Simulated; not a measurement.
## Run on LiO (P4/mmm) — compressed by 2 % along z at fixed volume; spin–orbit coupling, moments along [001]

These are results of an electronic-structure code, DFT, PBE, all-electron LAPW, Dirac equation with spin-orbit coupling, not measurements.

Command: `dft run input.yaml --threads 3 --pin off --max-ram 6144MiB --backend cpu --events-out ev --progress --plain --runs-dir out`

The folder start holds the state saved by an earlier run of the same cell, from which the iterations begin.

```yaml
crystal:
  lattice:
    - [2.5638893866, 0.0, 0.0]
    - [0.0, 2.5638893866, 0.0]
    - [0.0, 0.0, 2.48735858]
  atoms:
    - { symbol: Li, position: [0.5, 0.5, 0.5] }
    - { symbol: O, position: [0.0, 0.0, 0.0], spin: 0.9, spin_axis: [0.0, 0.0, 1.0] }
magnetization:
  noncollinear: true
  spin_orbit: true
kpoints:
  mp_grid: { grid: [8, 8, 9] }
scf:
  occupations: { method: fermi_dirac, width: 0.1 }
  convergence: { dr2_threshold: 1.0e-08 }
  max_iter: 60
  lower_state_search: "off"
hamiltonian:
  xc: pbe
  pseudopotentials: { kind: all_electron, lapw: { basis_error: 2.5e-05 } }
output:
  eigenvalues: false
checkpoint:
  write: state
  compress: false
  write_every: 100000
  read: start
```

Log:

```
Warning: checkpoint.read: spin treatment differs: saved collinear, current noncollinear; the saved charge density seeds this run and the saved magnetisation is carried along the axis that this deck's starting moments share; the saved density holds an absolute magnetisation of 1.0e0 μB; saved orbitals and DFT+U occupations are not carried
settings of this run that can trade accuracy for cost: output.eigenvalues: false. Do not mix this run's numbers with those of runs without the same settings; the input reference describes each key
LAPW: plane waves up to 9.792 Å⁻¹, error target 2.5e-5 eV per atom; Dirac's equation on spinors; Li in spheres of 0.989 Å, 3 of its electrons in bands; O in spheres of 1.210 Å, 8 of its electrons in bands (how accurate: hamiltonian.pseudopotentials.lapw.basis_error, Limitations)
Engine: dft
Pseudopotentials: kind: all_electron
Pseudopotential: Li, LAPW, valence charge 3, lapw/all_electron/dirac/gaussian/Li, Dirac's equation, gaussian nucleus
Pseudopotential: O, LAPW, valence charge 8, lapw/all_electron/dirac/gaussian/O, Dirac's equation, gaussian nucleus
Functional definition: PBE
  parameter kappa = 0.804
  parameter beta = 0.06672455060314922
  exchange = pbe_x(kappa = kappa, mu = beta*pi^2/3)
  correlation = pbe_c(beta = beta)
Crystal: 2 atoms, lattice volume = 16.351 Å³
Basis set: ecut = 365.3264351865988 eV, 251 PW (Γ), exchange–correlation at level 2
Bands: 20, of which v1, the nominal top of the filled ones, is band 11 counted from 1 (10 counted from 0)
Symmetry: 8 space group operations + 8 with time reversal
Magnetic group: BNS 123.345 (UNI 1005), of the structure as read, at distance tolerance 2.5e-5 Å
k-points: 75 of 576 (time reversal used)
Non-local potential: Li, projectors of the file, none
Non-local potential: O, projectors of the file, none
Initial density: read from a saved state, or passed on in memory by an earlier SCF of this step, an earlier step, the calling program or the single point that the run made first
Starting moments: Σ|m| = 0.9 μB on 1 of 2 sites; this step starts from the density that it was given
Initial wavefunctions: plane waves of lowest kinetic energy (no species holds an atomic orbital)
Functional: x = pbe(κ = 0.804, μ = 0.2195149727645171), c = pbe(β = 0.06672455060314922)
iter 1 solved again at ethr=6.45e-8 eV; its pass at ethr=1.00e-1 eV (dr2=7.09e-6 eV) is discarded
SCF iter   1: F=—  HF=-2252.591938 eV  |F-HF|=—  |Δ(HF+E_count)|=         —  Δρ=3.01e-4  dr2=8.15e-6  dr2_m=2.47e-6  ethr=6.45e-8  |M|=9.76e-1 ∫|m|=1.01e0 μB  β_m=0.30  ⟨swp⟩=7.7  Hψ=13824  notcnv=0
the basis was enlarged: its passes take 6.1 MiB over the memory plan, 3 of 3 planned eigensolver slots
preconditioner: auto → none  [metal: Δε(μ)=0.011 eV  Ē_g=19.562 eV  σ=0.100 eV  W_gap=0.03  n_scr=6 (ndim 8)  ℏωp=24.3 eV  f_vac=0.000  D(μ)=0.65/eV (n_scr^D=6)]
SCF iter   2: F=—  HF=-2252.591946 eV  |F-HF|=—  |Δ(HF+E_count)|=   8.29e-6  Δρ=1.94e-4  dr2=3.14e-6  dr2_m=1.33e-6  ethr=6.45e-8  |M|=9.75e-1 ∫|m|=1.01e0 μB  β_m=0.56  ⟨swp⟩=2.0  Hψ=3561  notcnv=0
iter 3 solved again at ethr=1.83e-9 eV; its pass at ethr=2.86e-8 eV (dr2=2.02e-7 eV) is discarded
SCF iter   3: F=—  HF=-2252.591956 eV  |F-HF|=—  |Δ(HF+E_count)|=   1.03e-5  Δρ=5.83e-5  dr2=2.01e-7  dr2_m=1.29e-7  ethr=1.83e-9  |M|=9.75e-1 ∫|m|=1.01e0 μB  β_m=0.60  ⟨swp⟩=2.0  Hψ=6285  notcnv=0
SCF iter   4: F=—  HF=-2252.591957 eV  |F-HF|=—  |Δ(HF+E_count)|=   3.86e-7  Δρ=1.56e-5  dr2=2.02e-8  dr2_m=9.29e-9  ethr=1.83e-9  |M|=9.75e-1 ∫|m|=1.01e0 μB  β_m=0.80  ⟨swp⟩=3.0  Hψ=3724  notcnv=0
iter 5 did not close the SCF: its close was put off for a basis of augmented plane waves that was refined there (scf_convergence_deferred on its scf_iter line)
SCF iter   5: F=-2252.591957 eV  HF=-2252.591957 eV  |F-HF|=3.42e-10  |Δ(HF+E_count)|=   9.80e-8  Δρ=8.58e-7  dr2=1.96e-11  dr2_m=2.81e-11  ethr=1.84e-10  |M|=9.75e-1 ∫|m|=1.01e0 μB  β_m=0.87  ⟨swp⟩=2.7  Hψ=3625  notcnv=0
SCF iter   6: F=—  HF=-2252.592073 eV  |F-HF|=—  |Δ(HF+E_count)|=         —  Δρ=1.83e-7  dr2=1.13e-12  dr2_m=1.31e-12  ethr=5.46e-12 (applied; sched 1.00e-12)  |M|=9.75e-1 ∫|m|=1.01e0 μB  β_m=0.87  ⟨swp⟩=2.1  Hψ=3571  notcnv=0
the basis was enlarged: its passes take 9.9 MiB over the memory plan, 3 of 3 planned eigensolver slots
SCF iter   7: F=—  HF=-2252.592074 eV  |F-HF|=—  |Δ(HF+E_count)|=   1.03e-6  Δρ=8.22e-6  dr2=5.71e-9  dr2_m=1.49e-9  ethr=6.35e-12 (applied; sched 1.00e-12)  |M|=9.75e-1 ∫|m|=1.01e0 μB  β_m=0.93  ⟨swp⟩=3.3  Hψ=4183  notcnv=0
SCF iter   8: F=-2252.592074 eV  HF=-2252.592074 eV  |F-HF|=1.35e-10  |Δ(HF+E_count)|=   4.54e-8  Δρ=4.83e-7  dr2=2.74e-12  dr2_m=1.72e-11  ethr=6.24e-12 (applied; sched 1.00e-12)  |M|=9.75e-1 ∫|m|=1.01e0 μB  ⟨swp⟩=3.0  Hψ=4096  notcnv=0
SCF 1 converged in 8 iterations: F = -2252.592074 eV  dr2 = 2.74e-12
SCF converged after 8 iterations
Magnetization: |M| = 0.9751 μB,  M = (+0.0000, -0.0000, +0.9751) μB
Absolute magnetization: 1.0063 μB (∫|m|)
  site 0: m = (+0.0000, +0.0000, -0.0058) μB, |m| = 0.0058 μB  (R = 0.99 Å)
  site 1: m = (+0.0000, +0.0000, +0.9859) μB, |m| = 0.9859 μB  (R = 1.21 Å)
Free energy (F): -2252.592074 eV
Harris-Foulkes:  -2252.592074 eV  (|F-HF|=1.35e-10)
Internal energy: -2252.570113 eV  (E = F + TS)
E sigma→0 (E₀):  -2252.581093 eV
Entropy (-TS):   -0.021962 eV (-10.981 meV/atom)
Fermi energy:    3.658103 eV
--- Per-component energies (eV) ---
  E_band       = -1100.885996
  E_kinetic    = 2247.399298
  E_xc         = -283.009025
  E_electrostatic = -4216.960385  (all electrons and nuclei)
  E_smearing   = -0.021962  (= −TS)
  E_closure    = 0.000000  (closes the sum)
  E_atoms      = -2243.688269  (free atoms, spherical and without spin; not in F)
  Σ components = -2252.592074   (vs F -2252.592074, Δ=0.00e0)
  Basis errors (estimates in eV, not in F): energy 1.1e-5 per atom: plane waves 9.9e-6 (7.6e-6 summed), levels above the bands 2.4e-83, relativity 2.4e-9, radial functions 1.0e-6, core shells 0.0e0; eigenvalues (radial functions only) 6.3e-6; not estimated: angular momenta, meshes, grids; target (lapw.basis_error) 2.5e-5; muffin-tin radii Li 0.989 Å, O 1.210 Å
settings of this run that can trade accuracy for cost: output.eigenvalues: false. Do not mix this run's numbers with those of runs without the same settings; the input reference describes each key
```

Site moments (μB): Li1 (0.00, 0.00, -0.01); O2 (0.00, 0.00, 0.99). Cell moment 0.98 μB.

The runs typed with the search for lower states off end where their start leads. These are results for the start and cell typed. The real compound can order otherwise, in a larger cell, or not at all, since semilocal functionals at zero temperature often overstate magnetism.

It took 22 s on 3 threads of Arm Neoverse V2 (shared host), peak memory 0.72 GiB.
